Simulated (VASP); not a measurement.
# MgO2 (R-3m) in VASP: a series of runs

One crystal, MgO2, is run at these levels: r2SCAN; tasks: single point.

Program: VASP 6.6.1. These are calculated values, not measurements. Logs are shortened: lines on timing, memory, paths and dates and some standing lists are left out, and cuts for length are marked.

### Step 1. Starting point

Symmetry: R-3m, No. 166, trigonal system. The conventional cell has a = 3.210 Å, b = 3.210 Å, c = 10.482 Å, α = 90.00°, β = 90.00°, γ = 120.00°. Mg (site symmetry -3m) has 6 O at 2.11 Å as nearest neighbours. O (site symmetry 3m) has 1 O at 1.49 Å as nearest neighbours.

The cell comes from a database or a generator and needn't be the stable form of this composition.

### Step 2. Single point, r2SCAN

Contents of INCAR:

```
SYSTEM = MgO2
PREC = Accurate
ENCUT = 460
EDIFF = 0.01
ISMEAR = 0
SIGMA = 0.05
LREAL = .FALSE.
LASPH = .TRUE.
NELM = 100
ALGO = Normal
ISIF = 2
LWAVE = .FALSE.
LCHARG = .FALSE.
METAGGA = R2SCAN
LMIXTAU = .TRUE.
NBANDS = 14
ADDGRID = .FALSE.
```

Contents of KPOINTS:

```
Automatic mesh
0
G
  4 4 4
  0 0 0
```

Contents of POSCAR:

```
MgO2
1.0
    1.6047610160      0.9265092046      3.4939788749
   -1.6047610160      0.9265092046      3.4939788749
    0.0000000000     -1.8530184092      3.4939788749
Mg O
1 2
Direct
   -0.0073000000      0.0008120000      0.0133860000
    0.5677670000      0.5546040000      0.5878110000
    0.4081100000      0.4159990000      0.4336070000
```

Potentials or basis: VASP PAW PBE potentials, release 64 (Mg, O).

Started as:

```
cat potpaw_PBE.64/Mg/POTCAR potpaw_PBE.64/O/POTCAR > POTCAR
mpirun -np 1 vasp_std > vasp.out
```

OUTCAR:

```text
SYSTEM = MgO2
   PREC = Accurate
   ENCUT = 460
   EDIFF = 0.01
   ISMEAR = 0
   LREAL = .FALSE.
   LASPH = .TRUE.
   NELM = 100
   ISIF = 2
   METAGGA = R2SCAN

 Found     36 irreducible k-points:

 Following reciprocal coordinates:
            Coordinates               Weight
  0.000000  0.000000  0.000000      1.000000
  0.250000 -0.000000  0.000000      2.000000
 -0.000000  0.250000  0.000000      2.000000
  0.000000  0.000000  0.250000      2.000000
  0.500000 -0.000000  0.000000      1.000000
 -0.000000  0.500000  0.000000      1.000000
   k-points           NKPTS =     36   k-points in BZ     NKDIM =     36   number of bands    NBANDS=     14
   number of dos      NEDOS =    301   number of ions     NIONS =      3
   total plane-waves  NPLWV =  21952
   dimension x,y,z NGX =    28 NGY =   28 NGZ =   28
   dimension x,y,z NGXF=    56 NGYF=   56 NGZF=   56
   ions per type =               1   2
   NGX,Y,Z   is equivalent  to a cutoff of  11.77, 11.77, 11.77 a.u.
   NGXF,Y,Z  is equivalent  to a cutoff of  23.54, 23.54, 23.54 a.u.
 SYSTEM =  MgO2
   PREC   = accura    normal or accurate (medium, high low for compatibility)
   ISTART =      0    job   : 0-new  1-cont  2-samecut
   ICHARG =      2    charge: 1-file 2-atom 10-const
   ISPIN  =      1    spin polarized calculation?
   LNONCOLLINEAR =      F non collinear calculations
   LSORBIT =      F    spin-orbit coupling
   LASPH  =      T    aspherical Exc in radial PAW
   ENCUT  =  460.0 eV  33.81 Ry    5.81 a.u.   6.92  6.92  6.92*2*pi/ulx,y,z
   NELM   =    100;   NELMIN=  2; NELMDL= -5     # of ELM steps
   EDIFF  = 0.1E-01   stopping-criterion for ELM
   LREAL  =      F    real-space projection
   EDIFFG = 0.1E+00   stopping-criterion for IOM
   NSW    =      0    number of steps for IOM
   IBRION =     -1    ionic relax: 0-MD 1-quasi-New 2-CG
   NFREE  =      0    steps in history (QN), initial steepest desc. (CG)
   ISIF   =      2    stress and relaxation
   ISYM   =      2    0-nonsym 1-usesym 2-fastsym
   POTIM  = 0.5000    time-step for ionic-motion
   TEBEG  =    0.0;   TEEND  =   0.0 temperature during run
   PSTRESS=    0.0 pullay stress
   NELECT =      14.0000    total number of electrons
   NUPDOWN=      -1.0000    fix difference up-down
   EMIN   =  10.00;   EMAX   =-10.00  energy-range for DOS
   EFERMI =   0.00;   METHOD = LEGACY
   ISMEAR =     0;   SIGMA  =   0.05  broadening in eV -4-tet -1-fermi 0-gaus
   EFERMI_NEDOS =   21; number of points for ismear=-14 and -15
   IALGO  =     38    algorithm
   IMIX   =      4    mixing-type and parameters
     AMIX     =   0.40;   BMIX     =  1.00
     AMIX_MAG =   1.60;   BMIX_MAG =  1.00
  volume/ion in A,a.u.               =      10.39        70.11
  Fermi-wavevector in a.u.,A,eV,Ry     =   1.253739  2.369222 21.386457  1.571860
  Thomas-Fermi vector in A             =   2.387577
   LORBIT       =      0    0 simple, 1 ext, 2 COOP (PROOUT), +10 PAW based schemes
   METAGGA = R2SCAN    functional components
   LHFCALC =     F    Hartree Fock is set to
   AEXX    =    0.0000 exact exchange contribution
   IVDW    =     0    specifies the selected vdW correction
   LEPSILON=     F    determine dielectric tensor
   LRPA    =     F    only Hartree local field effects (RPA)
 non-spin polarized calculation
 Gauss-broadening in eV      SIGMA  =   0.05
  energy-cutoff  :      460.00
  volume of cell :       31.17
 maximum number of plane-waves:       715
   NGX = 13   NGY = 13   NGZ = 13

 number of electron      14.0000001 magnetization

 Free energy of the ion-electron system (eV)
  ---------------------------------------------------
  ext. energy  EPLUGINS =         0.00000000
  ---------------------------------------------------
  free energy    TOTEN  =       -21.44463455 eV

  energy without entropy =      -21.44463455  energy(sigma->0) =      -21.44463455

 E-fermi :   2.1823     XC(G=0): -10.7689

 val. band max:        1.8924346609   @ k =   0.5000   0.5000   0.5000
 cond. band min:       4.1066225183   @ k =   0.5000   0.5000   0.5000
 fundamental gap:      2.2141878574
 Fermi energy:         2.1822976763

 k-point     1 :       0.0000    0.0000    0.0000
  band No.  band energies     occupation
      1     -19.4652      2.00000
      2     -13.6525      2.00000
      3      -4.9856      2.00000
      4      -0.9536      2.00000
      5      -0.9100      2.00000
      6       0.9389      2.00000
      7       0.9577      2.00000
      8       6.4343      0.00000
      9       7.5303      0.00000
     10      15.2093      0.00000
     11      18.0080      0.00000
     12      18.1877      0.00000
     13      18.2294      0.00000
     14      19.8960      0.00000

 k-point     2 :       0.2500   -0.0000    0.0000
  band No.  band energies     occupation
      1     -19.1834      2.00000
      2     -13.8277      2.00000
      3      -4.6173      2.00000
      4      -2.3092      2.00000
      5      -1.1066      2.00000
      6       0.7187      2.00000
      7       0.7529      2.00000
      8       6.1981      0.00000
      9       9.6282      0.00000
     10      15.0062      0.00000
     11      15.7257      0.00000
     12      18.1064      0.00000
     13      18.6052      0.00000
     14      19.6479      0.00000

 k-point     3 :      -0.0000    0.2500    0.0000
  band No.  band energies     occupation
      1     -19.1910      2.00000
      2     -13.7976      2.00000
      3      -4.6669      2.00000
      4      -2.3891      2.00000
      5      -1.0767      2.00000
      6       0.7199      2.00000
      7       0.8108      2.00000
      8       6.2593      0.00000
      9       9.6534      0.00000
     10      14.9433      0.00000
     11      15.7681      0.00000
     12      18.1948      0.00000
     13      18.4116      0.00000
     14      19.7581      0.00000

 k-point     4 :       0.0000    0.0000    0.2500
  band No.  band energies     occupation
      1     -19.1854      2.00000
      2     -13.8195      2.00000
      3      -4.6311      2.00000
      4      -2.3320      2.00000
      5      -1.0961      2.00000
      6       0.7179      2.00000
      7       0.7698      2.00000
      8       6.2158      0.00000
      9       9.6341      0.00000
     10      14.9894      0.00000
     11      15.7295      0.00000
     12      18.1303      0.00000
     13      18.5481      0.00000
     14      19.6829      0.00000

 k-point     5 :       0.5000   -0.0000    0.0000
  band No.  band energies     occupation
      1     -18.8746      2.00000
      2     -14.0196      2.00000
      3      -4.0580      2.00000
      4      -3.6856      2.00000
      5      -1.2537      2.00000
      6       0.4941      2.00000
      7       0.7978      2.00000
      8       5.7765      0.00000
      9      11.7349      0.00000
     10      13.5129      0.00000
     11      15.5711      0.00000
     12      17.8100      0.00000
     13      18.3536      0.00000
     14      21.0599      0.00000

 k-point     6 :      -0.0000    0.5000    0.0000
  band No.  band energies     occupation
      1     -18.8927      2.00000
      2     -13.9558      2.00000
      3      -4.1688      2.00000
      4      -3.7807      2.00000
      5      -1.2304      2.00000
      6       0.5033      2.00000
      7       0.8769      2.00000
      8       5.9305      0.00000
      9      11.7361      0.00000
     10      13.5340      0.00000
     11      15.6046      0.00000
     12      17.9307      0.00000
     13      18.0202      0.00000
     14      21.0194      0.00000

 [... further k-points ...]

------------------------ aborting loop because EDIFF is reached ----------------------------------------

  FORCE on cell =-STRESS in cart. coord.  units (eV):
  Direction    XX          YY          ZZ          XY          YZ          ZX
  --------------------------------------------------------------------------------------
  -------------------------------------------------------------------------------------
  Total       -0.6608694     -0.6785814     -3.0924482     -0.1094611      0.0011145      0.0371618
  in kB      -33.9699249    -34.8803534   -158.9576344     -5.6265043      0.0572894      1.9101884
  external PRESSURE =     -75.9359709 kB  Pullay stress =       0.0000000 kB

 VOLUME and BASIS-vectors are now :
 -----------------------------------------------------------------------------
  energy-cutoff  :      460.00
  volume of cell :       31.17
      direct lattice vectors                 reciprocal lattice vectors
     1.604761016  0.926509205  3.493978875     0.311572873  0.179886682  0.095402218
    -1.604761016  0.926509205  3.493978875    -0.311572873  0.179886682  0.095402218
     0.000000000 -1.853018409  3.493978875     0.000000000 -0.359773364  0.095402218

 POSITION                                       TOTAL-FORCE (eV/Angst)
 -----------------------------------------------------------------------------------
      1.59174      0.89569      3.51808         0.124789     -0.119588     -0.510970
      0.02112     -0.04934      5.97534        -0.179228      0.084186     -1.531481
     -0.01266     -0.03994      4.39443         0.054439      0.035401      2.042451
 -----------------------------------------------------------------------------------
    total drift:                               -0.001904      0.003901      0.003576

  FREE ENERGIE OF THE ION-ELECTRON SYSTEM (eV)
  ---------------------------------------------------
  free  energy   TOTEN  =       -21.4446345484 eV

  energy  without entropy=      -21.4446345484  energy(sigma->0) =      -21.44463455
```

Run time: 28 s. Hardware: 1 thread of Intel Xeon 6975P-C (Granite Rapids), shared host; peak memory 0.16 GiB.

The run converged, but some of its settings lie outside the range that counts as converged, so its numbers aren't taken as properties of the crystal.

What came out:

```
Free energy            : -21.4446 eV
Pressure               : -7.6 GPa
Largest force          : 2.043 eV/Å
Band gap on the k mesh : 2.21 eV, direct
```

Caveat: the k mesh is coarse (spacing up to 0.58 Å⁻¹), so the values aren't converged; the cutoff is under 1.25 times the usual one of these potentials, so pressure, stress and relaxed cells hold a basis-set (Pulay) error; the PAW data sets were made with another functional, which shifts forces and pressure a little.

### Step 3. Single point, r2SCAN

Edit INCAR of step 2 so:

```diff
@@ -3,3 +3,3 @@
 ENCUT = 460
-EDIFF = 0.01
+EDIFF = 0.001
 ISMEAR = 0
```

KPOINTS is that of step 2.

Contents of POSCAR:

```
MgO2
1.0
    1.6047610160      0.9265092046      3.4939788749
   -1.6047610160      0.9265092046      3.4939788749
    0.0000000000     -1.8530184092      3.4939788749
Mg O
1 2
Direct
    0.0000000000      0.0000000000      0.0000000000
    0.5712140000      0.5712140000      0.5712140000
    0.4287860000      0.4287860000      0.4287860000
```

Potentials or basis: VASP PAW PBE potentials, release 64 (Mg, O).

Started as:

```
cat potpaw_PBE.64/Mg/POTCAR potpaw_PBE.64/O/POTCAR > POTCAR
mpirun -np 1 vasp_std > vasp.out
```

Wall time 15 s (1 thread of Intel Xeon 6975P-C (Granite Rapids), shared host); peak memory 0.16 GiB.

The run converged, but some of its settings lie outside the range that counts as converged, so its numbers aren't taken as properties of the crystal.

Results:

```
Free energy            : -21.5520 eV
Pressure               : -6.8 GPa
Largest force          : 0.049 eV/Å
Band gap on the k mesh : 2.92 eV, direct
```

Caveat: the k mesh is coarse (spacing up to 0.58 Å⁻¹), so the values aren't converged; the cutoff is under 1.25 times the usual one of these potentials, so pressure, stress and relaxed cells hold a basis-set (Pulay) error; the PAW data sets were made with another functional, which shifts forces and pressure a little.

### Step 4. Single point, r2SCAN

INCAR is that of step 3.

KPOINTS is that of step 3.

Contents of POSCAR:

```
MgO2
1.0
    1.6047610160      0.9265092046      3.4939788749
   -1.6047610160      0.9265092046      3.4939788749
    0.0000000000     -1.8530184092      3.4939788749
Mg O
1 2
Direct
   -0.0073000000      0.0008120000      0.0133860000
    0.5677670000      0.5546040000      0.5878110000
    0.4081100000      0.4159990000      0.4336070000
```

Started as:

```
cat potpaw_PBE.64/Mg/POTCAR potpaw_PBE.64/O/POTCAR > POTCAR
mpirun -np 1 vasp_std > vasp.out
```

Run time: 34 s. Hardware: 1 thread of Intel Xeon 6975P-C (Granite Rapids), shared host; peak memory 0.17 GiB.

These settings aren't checked as converged: the numbers below hold their error.

What came out:

* Free energy: -21.4446 eV
* Pressure: -7.5 GPa
* Largest force: 2.042 eV/Å
* Band gap on the k mesh: 2.21 eV, direct

Caveat: the k mesh is coarse (spacing up to 0.58 Å⁻¹), so the values aren't converged; the cutoff is under 1.25 times the usual one of these potentials, so pressure, stress and relaxed cells hold a basis-set (Pulay) error; the PAW data sets were made with another functional, which shifts forces and pressure a little.
